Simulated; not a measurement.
## Straining HfZn$_{2}$

Level of theory: DFT PBEsol, scalar-relativistic, plane waves, PAW. (420 eV cutoff, 8×8×8 k-mesh, Gaussian smearing of 0.10 eV, no spin polarisation)

Starting point, cell and atoms relaxed:

```
CELL_PARAMETERS angstrom
0.00000 3.61652 3.61652
3.61652 0.00000 3.61652
3.61652 3.61652 0.00000
ATOMIC_POSITIONS crystal
Hf 0.50000 0.50000 0.50000
Hf 0.75000 0.75000 0.75000
Zn 0.12500 0.12500 0.12500
Zn 0.62500 0.12500 0.12500
Zn 0.12500 0.12500 0.62500
Zn 0.12500 0.62500 0.12500
```

Deformation: biaxial strain in the a-b plane, with the length and tilt of c and the atoms relaxed, all within the symmetry that the strain leaves. Energies are extrapolated to zero smearing. Stress is positive in compression, on the Cartesian axes of the cell above.

Spin–orbit coupling is left out, which can shift energies with elements as heavy as these.

```
strain (%)  ΔE (meV/atom) a (Å) b (Å) c (Å)  σxx (GPa)  σyy (GPa)  σzz (GPa)  σyz (GPa)  σxz (GPa)  σxy (GPa)
      -4.5           48.8  4.884  4.884  5.180       8.05       8.05       8.05       4.03       4.03      -4.03
      -3.0           20.6  4.961  4.961  5.154       5.02       5.02       5.02       2.51       2.51      -2.51
      -1.5            4.9  5.038  5.038  5.132       2.36       2.36       2.36       1.18       1.18      -1.18
      +0.0            0.0  5.115  5.115  5.115       0.00       0.00       0.00       0.00       0.00       0.00
      +1.5            4.5  5.191  5.191  5.100      -2.07      -2.07      -2.07      -1.04      -1.04       1.04
      +3.0           17.6  5.268  5.268  5.091      -3.98      -3.98      -3.98      -1.99      -1.99       1.99
      +4.5           39.2  5.345  5.345  5.087      -5.73      -5.73      -5.73      -2.87      -2.87       2.87
```

Wall times with 6 atoms in the input, where recorded: PBEsol single point, 11 s on one thread of Arm Neoverse V1; PBEsol cell relaxation (6 runs), 70 s to 2.1 min each on one thread of Intel Xeon Platinum 8488C (Sapphire Rapids). Launch command: `dft run input.yaml --threads 1 --pin off --max-ram 2560MiB --backend cpu --events-out ev --progress --plain --runs-dir out`. This isn't a like-for-like benchmark. The hosts were shared with other jobs. The program was a development build.
